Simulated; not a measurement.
Level of theory: DFT PBE, scalar-relativistic, plane waves, PAW. Cutoff 420 eV, Γ-centred meshes of about 0.25 Å⁻¹ or finer for metals and 0.3 Å⁻¹ for insulators (2π included), Gaussian smearing. No spin polarisation.

A is a structure of CaHCl on record, a cell as deposited in COD. B is the lowest cell that a search over 32 trial structures found without seeing A, relaxed at this level.

A.

```cif
data_structure
_symmetry_space_group_name_H-M 'P4/nmm:1'
_symmetry_Int_Tables_number 129
_cell_length_a 3.8510
_cell_length_b 3.8510
_cell_length_c 6.8610
_cell_angle_alpha 90.000
_cell_angle_beta 90.000
_cell_angle_gamma 90.000
_cell_volume 101.75
loop_
_atom_site_label
_atom_site_type_symbol
_atom_site_symmetry_multiplicity
_atom_site_Wyckoff_symbol
_atom_site_fract_x
_atom_site_fract_y
_atom_site_fract_z
_atom_site_occupancy
Ca1 Ca 2 c 0.00000 0.50000 0.14600 1
H1 H 2 a 0.00000 0.00000 0.00000 1
Cl1 Cl 2 c 0.00000 0.50000 0.69500 1
```

B.

```cif
data_structure
_symmetry_space_group_name_H-M 'P4/nmm:1'
_symmetry_Int_Tables_number 129
_cell_length_a 3.7543
_cell_length_b 3.7543
_cell_length_c 7.5827
_cell_angle_alpha 90.000
_cell_angle_beta 90.000
_cell_angle_gamma 90.000
_cell_volume 106.88
loop_
_atom_site_label
_atom_site_type_symbol
_atom_site_symmetry_multiplicity
_atom_site_Wyckoff_symbol
_atom_site_fract_x
_atom_site_fract_y
_atom_site_fract_z
_atom_site_occupancy
Ca1 Ca 2 c 0.50000 0.00000 0.82415 1
H1 H 2 a 0.00000 0.00000 0.00000 1
Cl1 Cl 2 c 0.00000 0.50000 0.67191 1
```

**Question.** Did the search find A's structure, and how do the energies compare once A is relaxed?

**Answer.** A relaxes into the same structure; its volume changes by 5.7 % to 17.93 Å³/atom. The two are level, and the search found it.

Weakly bound directions are ill-defined at this level, which has no dispersion term. Some structure types and database cells were kept out of the candidates from the start, so a known form may be missing.

Time and hardware: 3 of the runs behind this (PBE cell relaxation; inputs of 6 atoms) needed 38 to 43 s of wall time each, on one thread of Arm Neoverse V2. Launch command: `dft run input.yaml --threads 1 --pin off --max-ram 2560MiB --backend cpu --events-out ev --progress --plain --runs-dir out`. The hosts were shared with other jobs. The program was a development build.
